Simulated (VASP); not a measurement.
GaSn3:

```xyz
4
Lattice="-2.2724 2.2724 4.9107 2.2724 -2.2724 4.9107 2.2724 2.2724 -4.9107" Properties=species:S:1:pos:R:3 pbc="T T T"
Sn    0.0000    0.0000    4.9107
Sn    2.2724    0.0000    2.4554
Sn    0.0000    2.2724    2.4554
Ga    0.0000    0.0000    0.0000
```

The cell comes from a database or a generator and needn't be the stable form of this composition.

* Program: VASP 6.6.1
* Task: relaxation of cell and atoms
* Functional: PBE
* Potentials or basis: VASP PAW PBE potentials, release 64 (Sn_d, Ga_d)
* Cutoff: 600 eV
* k mesh: 6 × 6 × 6
* Occupations: fermi-dirac, width 0.05 eV
* Spin: no spin polarisation

At the start: pressure 1.6 GPa; volume 25.36 Å³/atom.

Question: Where does the relaxation end?

Answer: Over 8 steps the energy falls by 9.6 meV/atom and the volume is 26.13 Å³/atom (+3.0 %); space group I4/mmm (No. 139, to 0.05 Å).

Step by step:
```
step  energy change (eV)  largest force (eV/Å)  pressure (GPa)  volume (Å³)
   1              0.0000                0.0000            1.55       101.43
   2             -0.0217                0.0000           -0.19       105.07
   3             -0.0217                0.0000           -0.27       105.27
   4             -0.0287                0.0000           -0.29       105.25
   5             -0.0379                0.0000           -0.27       105.12
   6             -0.0380                0.0000           -0.26       105.10
   7             -0.0381                0.0000            0.21       104.04
   8             -0.0385                0.0000            0.00       104.51
```

Final structure:
```yaml
crystal:
  lattice:
    - [-2.24638, 2.24638, 5.17783]
    - [2.24638, -2.24638, 5.17783]
    - [2.24638, 2.24638, -5.17783]
  atoms:
    - { symbol: Sn, position: [0.50000, 0.50000, 0.00000] }
    - { symbol: Sn, position: [0.25000, 0.75000, 0.50000] }
    - { symbol: Sn, position: [0.75000, 0.25000, 0.50000] }
    - { symbol: Ga, position: [0.00000, 0.00000, 0.00000] }
```

Cost: the PBE cell relaxation behind this (4 atoms in its input) took 20 min (wall time) on one MPI rank of Intel Xeon 6975P-C (Granite Rapids). The command was `mpirun -np 1 vasp_std > vasp.out`. The host was shared, so the time is rough.
